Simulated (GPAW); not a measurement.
MgS:

```
S Mg
1.0
     4.03462    0.00000    0.00000
    -2.01731    3.49409    0.00000
     0.00000    0.00000    6.43229
S Mg
2 2
Cartesian
  2.0173 1.1647 5.6556
  0.0000 2.3294 2.4394
  0.0000 2.3294 6.4050
  2.0173 1.1647 3.1888
```

The cell comes from a database or a generator and needn't be the stable form of this composition.

```yaml
Program: GPAW 26.7.0
Task: relaxation of cell and atoms
Functional: BLYP
Potentials_or_basis: PAW data sets generated in the run's folder for this functional
Cutoff: 800 eV
Basis: pw
k_mesh: 6 × 6 × 3
Occupations: fermi-dirac, width 0.05 eV
Spin: no spin polarisation
```

At the start: pressure 2.4 GPa; volume 22.67 Å³/atom.

Question: How do energy, volume and symmetry change on relaxing?

Answer: Over 11 steps the energy falls by 7.6 meV/atom and the volume is 23.61 Å³/atom (+4.2 %); space group P6_3mc (No. 186, to 0.05 Å).

The path:
```tsv
step	energy change (eV)	largest force (eV/Å)	pressure (GPa)	volume (Å³)
1	0.0000	0.0595	2.36	90.68
2	-0.0049	0.0516	2.14	91.00
3	-0.0290	0.0159	0.12	94.34
4	-0.0292	0.0143	0.02	94.51
5	-0.0294	0.0059	-0.07	94.68
6	-0.0296	0.0093	-0.11	94.76
7	-0.0298	0.0225	-0.09	94.72
8	-0.0299	0.0281	-0.04	94.64
9	-0.0300	0.0290	0.01	94.54
10	-0.0301	0.0231	0.07	94.45
11	-0.0302	0.0105	0.07	94.44
```

Final structure:
```
CELL_PARAMETERS angstrom
4.07549 0.00000 0.00000
-2.03775 3.52948 0.00000
0.00000 0.00000 6.56577
ATOMIC_POSITIONS crystal
S 0.66667 0.33333 0.87730
S 0.33333 0.66667 0.37730
Mg 0.33333 0.66667 0.99770
Mg 0.66667 0.33333 0.49770
```

Caveat: the real-space grid changes only in steps as the cell moves.

The BLYP cell relaxation behind this (4 atoms in its input) took 6.5 min of wall time on one thread of Arm Neoverse V1. The host was shared with other jobs, which can slow a run.
